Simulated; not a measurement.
TiPd: the effect of functional

Crystal: TiPd.

```xyz
2
Lattice="3.1370 0.0000 0.0000 0.0000 3.1370 0.0000 0.0000 0.0000 3.1370" Properties=species:S:1:pos:R:3 pbc="T T T"
Pd    0.0000    0.0000    0.0000
Ti    1.5685    1.5685    1.5685
```

The cell isn't the ideal one: volume scaled by 0.96.

Alike in all runs:

```yaml
Program: an electronic-structure code
Task: single point
Potentials_or_basis: built-in PAW
k_mesh: 8 × 8 × 8
Occupations: fermi-dirac, width 0.05 eV
Spin: no spin polarisation
```

| functional | cutoff | pressure (GPa) |
| --- | --- | --- |
| LDA | 420 eV (not typed: the program's choice for these potentials) | -5.6 |
| PBEsol | 420 eV (not typed: the program's choice for these potentials) | -0.6 |
| r2SCAN | 500 eV (not typed: the program's choice for these potentials) | ? |

Problem. What does the run with functional r2SCAN give?

Solution. Pressure 3.2 GPa.

Caveats: the PAW data sets come from PBE, with cores solved anew for the run's functional, which leaves a small shift of forces and pressure.

Wall-clock times with 2 atoms in the input: PBEsol single point, 4.8 s; LDA single point, 5 s; r2SCAN single point, 5.4 s. They ran on 2 threads of Intel Xeon at 2.5 GHz (Skylake/Cascade Lake). The times give a sense of scale, and aren't a controlled comparison. The hosts were shared, and the program was a development build.
